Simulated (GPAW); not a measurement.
# Ge2Mo (I4/mmm) in GPAW: reference runs

Reference runs on Ge2Mo: the cell as given.

Program: GPAW 26.7.0. These are calculated values, not measurements. Logs are shortened: lines on timing, memory, paths and dates and some standing lists are left out, and cuts for length are marked. The log counts tension as positive stress, the text compression.

### 1 The structure

The structure is tetragonal, space group I4/mmm (No. 139). Conventional cell: a = 3.320 Å, b = 3.320 Å, c = 8.186 Å, α = 90.00°, β = 90.00°, γ = 90.00°. Mo (site symmetry 4/mmm) has 10 Ge at 2.70 to 2.77 Å as nearest neighbours. Ge (site symmetry 4mm) is surrounded by 5 Ge at 2.65 to 2.76 Å and 5 Mo at 2.70 to 2.77 Å.

The cell comes from a database or a generator and needn't be the stable form of this composition.

### 2 Single point, PBEsol

Contents of run.py:

```python
from ase import Atoms
from ase.dft.bandgap import bandgap
from ase.io import write
from ase.units import Bohr, GPa
from gpaw import GPAW, PW, setup_paths
from gpaw.elf import elf_from_dft_calculation

setup_paths.insert(0, '.')

atoms = Atoms(['Mo', 'Ge', 'Ge'],
              cell=[[-1.6600964644, 1.6600964644, 4.0931896642],
                    [1.6600964644, -1.6600964644, 4.0931896642],
                    [1.6600964644, 1.6600964644, -4.0931896642]],
              scaled_positions=[[0.0, 0.0, 0.0],
                                [0.33832571, 0.33832571, 0.0],
                                [0.66167429, 0.66167429, 0.0]],
              pbc=True)

calc = GPAW(mode=PW(600),
            xc='PBEsol',
            kpts={'size': (11, 11, 11), 'gamma': True},
            occupations={'name': 'fermi-dirac', 'width': 0.05},
            nbands=23,
            convergence={'density': 1e-05, 'energy': 1e-05},
            maxiter=150,
            txt='gpaw.txt')
atoms.calc = calc
energy = atoms.get_potential_energy()
forces = atoms.get_forces()
stress = atoms.get_stress()
calc.write('gs.gpw')
write('result.traj', atoms)
print(f'Energy: {energy:.6f} eV')
print('Forces (eV/A):')
print(forces.round(4))
print('Stress (GPa):', (stress / GPa).round(3))
print('Fermi level:', round(calc.get_fermi_level(), 4), 'eV')
print(f'Gap: {bandgap(calc)[0]:.4f} eV, direct: {bandgap(calc, direct=True)[0]:.4f} eV')

# fields on the real-space grid
write('density.cube', atoms, data=calc.get_pseudo_density() * Bohr**3)
write('potential.cube', atoms, data=calc.get_electrostatic_potential())
write('elf.cube', atoms, data=elf_from_dft_calculation(calc).data)
```

Potentials or basis: PAW data sets generated in the run's folder for this functional, pw.

The run is started by

```sh
$ gpaw-setup -f PBEsol Ge Mo
$ OMP_NUM_THREADS=1 python run.py
```

gpaw.txt:

```text
__  _  _
 | _ |_)|_||  |
 |__||  | ||/\| - 26.7.0

Input parameters:
  mode=PW(ecut=600.0),
  convergence={'density': 1e-05, 'energy': 1e-05},
  kpts=MonkhorstPack(size=(11, 11, 11), gamma=True),
  maxiter=150,
  nbands=23,
  occupations=Occupations(name='fermi-dirac', width=0.05),
  xc=XC(name='PBEsol')

Diagonalizing LCAO Hamiltonian
Converting LCAO to pw mode

       Ge

       Ge

       Mo

Atoms  # Å, Bohr magnetons
|   | symbol |         x |        y |        z |    initial magnetic moments |
|---|--------|-----------|----------|----------|-----------------------------|
| 0 |     Mo |  0.000000 | 0.000000 | 0.000000 | ( 0.0000,  0.0000,  0.0000) |
| 1 |     Ge | -0.000000 | 0.000000 | 2.769663 | ( 0.0000,  0.0000,  0.0000) |
| 2 |     Ge | -0.000000 | 0.000000 | 5.416717 | ( 0.0000,  0.0000,  0.0000) |

Unit cell  # Å
| periodic |         x |         y |         z |  lengths |     angles |
|----------|-----------|-----------|-----------|----------|------------|
|      yes | -1.660096 |  1.660096 |  4.093190 | 4.718691 | 138.803514 |
|      yes |  1.660096 | -1.660096 |  4.093190 | 4.718691 | 138.803514 |
|      yes |  1.660096 |  1.660096 | -4.093190 | 4.718691 |  59.674581 |

Number of symmetries: 16
Symmetry operations  # r_c * U_cc + t_c -> r_c
|    | kind |            matrix            |
|----|------|------------------------------|
|  0 |  σ   |  1, 1, 1,  0, 0,-1,  0,-1, 0 |
|  1 |  C4  |  1, 1, 1,  0, 0,-1, -1, 0, 0 |
|  2 |  E   |  1, 0, 0,  0, 1, 0,  0, 0, 1 |
|  3 |  σ   |  1, 0, 0,  0, 1, 0, -1,-1,-1 |
|  4 |  σ   |  0, 1, 0,  1, 0, 0,  0, 0, 1 |
|  5 |  C2  |  0, 1, 0,  1, 0, 0, -1,-1,-1 |
|  6 |  C2  |  0, 0, 1, -1,-1,-1,  1, 0, 0 |
|  7 |  S4  |  0, 0, 1, -1,-1,-1,  0, 1, 0 |
|  8 |  C4  |  0, 0,-1,  1, 1, 1,  0,-1, 0 |
|  9 |  σ   |  0, 0,-1,  1, 1, 1, -1, 0, 0 |
| 10 |  σ   |  0,-1, 0, -1, 0, 0,  1, 1, 1 |
| 11 |  C2  |  0,-1, 0, -1, 0, 0,  0, 0,-1 |
| 12 |  C2  | -1, 0, 0,  0,-1, 0,  1, 1, 1 |
| 13 |  i   | -1, 0, 0,  0,-1, 0,  0, 0,-1 |
| 14 |  S4  | -1,-1,-1,  0, 0, 1,  1, 0, 0 |
| 15 |  C2  | -1,-1,-1,  0, 0, 1,  0, 1, 0 |

BZ-sampling:
  Number of BZ points: 1331
  Number of IBZ points: 126

  Monkhorst-Pack size: [11, 11, 11]
  Monkhorst-Pack shift: [0, 0, 0]

K-points  # in reciprocal-cell coordinates
|     |                                coordinates |     weight |
|-----|--------------------------------------------|------------|
|   0 | (  0.00000000,   0.00000000,   0.00000000) | 0.00075131 |
|   1 | (  0.09090909,  -0.09090909,   0.00000000) | 0.00300526 |
|   2 | (  0.09090909,  -0.09090909,   0.09090909) | 0.00300526 |
|   3 | (  0.09090909,   0.00000000,   0.00000000) | 0.00601052 |
|   4 | (  0.09090909,   0.09090909,  -0.09090909) | 0.00150263 |
|   5 | (  0.18181818,  -0.18181818,   0.00000000) | 0.00300526 |
|   6 | (  0.18181818,  -0.18181818,   0.09090909) | 0.00601052 |
|   7 | (  0.18181818,  -0.18181818,   0.18181818) | 0.00300526 |
|   8 | (  0.18181818,  -0.09090909,   0.00000000) | 0.01202104 |
|   9 | (  0.18181818,  -0.09090909,   0.09090909) | 0.00601052 |
| ... |                                            |            |
| 125 | (  0.45454545,   0.45454545,   0.45454545) | 0.00601052 |

Plane wave coefficients: 1532
Cutoff: 600.0 eV

Spin-components: 1 (collinear spins)
Bands:           23
Projectors:      16
Spin-degeneracy: 2
Datatype:        complex128

Parallelization:
  kpt:    1
  domain: 1
  band:   1

Density:
  Valence electrons: 22.0
  Components: 1
  Grid points: [27 27 27]
  Charge: 0.0  # |e|

Potential:
  Grid points: [27 27 27]

species:
  Mo:
    name:    Molybdenum
    Z:       42.0
    valence: 14
    core:    28
    charge:  0.0  # [|e|]
    compensation charges:
      type: gauss
      rc: 0.38  # [Å]
      lmax: 2
    cutoffs:
      filter: 2.16  # [Å]
      core: 1.42  # [Å]
    projectors
    | kind |    occ | energy [eV] | rcut [Å] |
    |------|--------|-------------|----------|
    |   4s |  2.000 |     -64.262 |    1.238 |
    |   5s |  1.000 |      -4.116 |    1.238 |
    |   4p |  6.000 |     -38.461 |    1.296 |
    |   5p |  0.000 |      -1.012 |    1.296 |
    |   4d |  5.000 |      -3.770 |    1.296 |
    |    d |        |      23.442 |    1.296 |

    Using partial waves for Mo as LCAO basis

  Ge:
    name:    Germanium
    Z:       32.0
    valence: 4
    core:    28
    charge:  0.0  # [|e|]
    compensation charges:
      type: gauss
      rc: 0.32  # [Å]
      lmax: 2
    cutoffs:
      filter: 1.77  # [Å]
      core: 3.42  # [Å]
    projectors
    | kind |    occ | energy [eV] | rcut [Å] |
    |------|--------|-------------|----------|
    |   4s |  2.000 |     -11.738 |    1.005 |
    |   4p |  2.000 |      -3.898 |    1.005 |
    |    s |        |      15.473 |    1.005 |
    |    p |        |      23.314 |    1.005 |
    |    d |        |       0.000 |    1.005 |

    Using partial waves for Ge as LCAO basis

Reference energy: -224186.231110  # eV

eigensolver:
[... 26 lines left out ...]
convergence criteria:
- Maximum integral of absolute [dens]ity change: 1e-05 electrons / valence electron
- Maximum [total energy] change in last 3 cyles: 1e-05 eV / valence electron
- Maximum integral of absolute [eigenst]ate change: 4e-08 eV^2 / valence electron
maximum number of iterations: 150

SCF iterations
|iter     | |      energy | eigst |  dens |
|---------|-|-------------|-------|-------|
|iter:   1| |  -23.679575 | +0.28 |       |
|iter:   2| |  -23.371330 | -1.93 | -1.00 |
|iter:   3| |  -22.762005 | -1.53 | -1.06 |
|iter:   4| |  -22.724451 | -2.83 | -1.46 |
|iter:   5| |  -22.714013 | -2.99 | -1.76 |
|iter:   6| |  -22.713576 | -4.44 | -2.35 |
|iter:   7| |  -22.713597 | -5.63 | -3.02 |
|iter:   8| |  -22.713596c| -7.13 | -3.91 |
|iter:   9| |  -22.713596c| -8.12c| -4.52 |
|iter:  10| |  -22.713596c| -8.92c| -5.46c|

Converged in 10 steps
Energy contributions relative to reference atoms: (reference = -224186.231110)

Energy contributions:
  Kinetic:          12.563692
  Coulomb:         -12.499268
  Zero:             -0.288189
  External:          0.000000
  Xc:              -22.486722
  Entropy:          -0.006218
  Spinorbit:         0.000000
  ----------------------------
  Free energy:     -22.716705
  Extrapolated:    -22.713596

dipole moment: (-17.012758, -17.012758, 11.421472)  # |e|*Ang

Fermi level: 11.647
Eigenvalues  # (at kpt = [0.000, 0.000, 0.000])
| band index |      eig [eV] | occ [0-2] |
|------------|---------------|-----------|
|          0 |       -49.129 |     2.000 |
|        ... |               |           |
|          2 |       -23.266 |     2.000 |
|          3 |       -23.266 |     2.000 |
|          4 |        -1.860 |     2.000 |
|          5 |         5.748 |     2.000 |
|          6 |         7.024 |     2.000 |
|          7 |         9.039 |     2.000 |
[... 8 lines left out ...]
|         16 |        16.545 |     0.000 |
|         17 |        16.765 |     0.000 |
|        ... |               |           |
|         22 |        28.851 |     0.000 |

No gap
No difference between direct/indirect transitions

Forces  # eV/Ang
|       x |        y |        z |
|---------|----------|----------|
| 0.00000 |  0.00000 |  0.00000 |  # Mo   0
| 0.00000 | -0.00000 | -0.07380 |  # Ge   1
| 0.00000 | -0.00000 |  0.07380 |  # Ge   2

Stress tensor  # eV/Ang^3
|         x |         y |         z |
|-----------|-----------|-----------|
|  0.019916 |  0.000000 | -0.000000 |
|  0.000000 |  0.019916 | -0.000000 |
| -0.000000 | -0.000000 |  0.006587 |

# Writing to gs.gpw (mode='')
```

Run time: 1.9 min. Hardware: 1 thread of Arm Neoverse V2, shared host; peak memory 0.26 GiB.

What came out:

```yaml
Free_energy: -22.7167 eV
Pressure: -2.5 GPa
Largest_force: 0.074 eV/Å
Band_gap_on_the_k_mesh: none (metal or under the smearing width)
```

Forces in eV/Å, atoms in the order of the input:
```
Mo   0.000  0.000  0.000
Ge   0.000  0.000 -0.074
Ge   0.000  0.000  0.074
```

Levels at points of the mesh, in eV from the Fermi level:
| k point | band 9 | band 10 | band 11 | band 12 | band 13 | band 14 |
| --- | --- | --- | --- | --- | --- | --- |
| (0.00, 0.00, 0.00) | -2.29 | -2.29 | 0.41 | 2.82 | 3.59 | 3.63 |
